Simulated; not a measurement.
A run of the program is set up as follows.

File input.yaml:

```yaml
crystal:
  lattice:
    - [4.19, 0.0, 0.0]
    - [0.0, 4.19, 0.0]
    - [0.0, 0.0, 4.19]
  atoms:
    - { symbol: Sr, position: [0.0, 0.0, 0.0] }
    - { symbol: B, position: [0.5, 0.793, 0.5] }
    - { symbol: B, position: [0.5, 0.207, 0.5] }
    - { symbol: B, position: [0.793, 0.5, 0.5] }
    - { symbol: B, position: [0.207, 0.5, 0.5] }
    - { symbol: B, position: [0.5, 0.5, 0.793] }
    - { symbol: B, position: [0.5, 0.5, 0.207] }
hamiltonian:
  xc: lda
  pseudopotentials: { kind: paw }
kpoints:
  mp_grid: { grid: [6, 6, 6] }
  band_path:
    path:
      - [[0.0, 0.0, 0.0], [0.0, 0.5, 0.0], [0.5, 0.5, 0.0], [0.0, 0.0, 0.0], [0.5, 0.5, 0.5], [0.0, 0.5, 0.0]]
      - [[0.5, 0.5, 0.0], [0.5, 0.5, 0.5]]
    npoints: 10
scf:
  occupations: { method: fermi_dirac, width: 0.05 }
  n_extra_bands: 17
output:
  forces: true
  stress: true
  eigenvalues: true
  fatbands: true
  write_density: true
  write_potential: true
  elf: true
  volumetric_format: npy
```

Potentials or basis: built-in PAW.

Run with:

```sh
$ dft run input.yaml --threads 4 --pin off --max-ram 11264MiB --backend cpu --events-out ev --progress --plain --runs-dir out
```

Task: What does it give for the band gap along the path?

Result: 0.08 eV, direct.

Task: Estimate the pressure.

Result: -4.7 GPa.

Forces on the atoms (eV/Å):
```
Sr   0.000  0.000  0.000
B    0.000  0.752  0.000
B    0.000 -0.752  0.000
B    0.752  0.000  0.000
B   -0.752  0.000  0.000
B    0.000  0.000  0.752
B    0.000  0.000 -0.752
```

Caveat: the PAW data sets come from PBE, with cores solved anew for the run's functional, which leaves a small shift of forces and pressure.

**Experimental background.**

“Bulk Band Gaps in Divalent Hexaborides”, 2001, arxiv:cond-mat/0107429 reports, for a bulk crystal of SrB6: band gap 1.15 ± 0.1 eV.

Measured gap of SrB6: 1.15 eV (“Bulk Band Gaps in Divalent Hexaborides”, 2001, arxiv:cond-mat/0107429). This calculation gives 0.08 eV (-1.07 eV). So large a miss can be the level of theory's own, or it may mean another phase, state or a wrong row. Spin-orbit coupling on Sr is left out. The value is that of LDA, without temperature or zero-point motion. Semilocal functionals fall short of measured gaps as a rule.

The LDA band structure behind this (7 atoms in its input) took 1.8 s on 4 threads of Intel Xeon Platinum 8375C (Ice Lake), with a peak memory of 0.43 GiB. The host was shared, so the time is rough. The program was a development build.
